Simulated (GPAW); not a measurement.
Runs of GPAW 26.7.0 on AlAs. It takes space group F-43m (No. 216, cubic). The conventional cell has a = 5.661 Å, b = 5.661 Å, c = 5.661 Å, α = 90.00°, β = 90.00°, γ = 90.00°. As (site symmetry -43m) is surrounded by 4 Al at 2.45 Å. Al (site symmetry -43m) is surrounded by 4 As at 2.45 Å. 

```tsv
task	level	potentials or basis	cell	k mesh	smearing	maxiter	optimizer	fmax	max steps	target pressure	other keys	gap on the mesh (eV)	pressure (GPa)	relaxed volume (Å³/atom)
relaxation of cell and atoms	revPBE+D4	the program's PAW data sets (release 1.2.1) made for this functional, pw	relaxed to 20 GPa	8 × 8 × 8	fermi-dirac 0.05 eV	150	FIRE	0.02 eV/Å	60	20 GPa	-	1.08	19.9	-
phonons	RPBE+D3(BJ)	the program's PAW data sets (release 1.2.1) made for this functional, pw	relaxed	5 × 5 × 5	marzari-vanderbilt 0.025 eV	100	-	-	-	-	several, not listed	1.59	0.0	-
Wannier functions	LDA	PAW data sets generated in the run's folder for this functional, pw	as given	8 × 8 × 8	fermi-dirac 0.05 eV	150	-	-	-	-	-	(a)	-1.0	-
single point	RPBE	the program's PAW data sets (release 1.2.1) made for this functional, pw	as given	8 × 8 × 8	gaussian 0.05 eV	150	-	-	-	-	-	1.51	4.5	-
relaxation of cell and atoms	PBEsol+D3(BJ)	PAW data sets generated in the run's folder for this functional, pw	relaxed	8 × 8 × 8	fermi-dirac 0.05 eV	150	BFGS	0.02 eV/Å	100	-	-	1.29	0.0	22.33
relaxation of cell and atoms	PBEsol+D4	PAW data sets generated in the run's folder for this functional, pw	relaxed	8 × 8 × 8	fermi-dirac 0.05 eV	150	BFGS	0.02 eV/Å	40	-	-	(c)	0.0	22.55
relaxation of cell and atoms	revPBE+D3(BJ)	the program's PAW data sets (release 1.2.1) made for this functional, pw	relaxed	8 × 8 × 8	fermi-dirac 0.05 eV	150	BFGS	0.05 eV/Å	40	-	-	1.47	0.0	(b)
relaxation of cell and atoms	BLYP+D4	PAW data sets generated in the run's folder for this functional, pw	relaxed	8 × 8 × 8	fermi-dirac 0.05 eV	150	LBFGS	0.05 eV/Å	100	-	-	1.70	0.1	-
```

Alike in all rows: no spin polarisation; cutoff (eV) 600.

Task: Estimate the missing entries.

Result: (a) 1.34; (b) 22.47; (c) 1.31.

Caveats: the real-space grid changes only in steps as the cell moves (some runs); the volume moved by over 15 % at a fixed basis, so the end points are rough (some runs); the LO-TO splitting is left out (some runs); phonon bands are interpolated from a small supercell (some runs); this smearing can pin the Fermi level at a band edge (some runs); an odd mesh through Γ misses points on the zone boundary, where band edges often lie (some runs); the relaxation stopped at its first step, so nothing moved (some runs).

A k mesh can miss the band edges, and the runs leave out spin-orbit coupling on As.

Runs at the PBE level aren't shown here.

Run times: 8 timed runs behind this needed 10 s to 7.7 min of wall time each (median 41 s), on one thread of Arm Neoverse V1. For example: RPBE single point (2 atoms), 10 s; BLYP+D4 cell relaxation (2 atoms), 12 s; revPBE+D3(BJ) cell relaxation (2 atoms), 27 s; PBEsol+D4 cell relaxation (2 atoms), 52 s; revPBE+D4 cell relaxation (2 atoms), 4.8 min; RPBE+D3(BJ) phonon run, 7.7 min. The times give a sense of scale, and aren't a controlled comparison. The hosts were shared with other jobs.
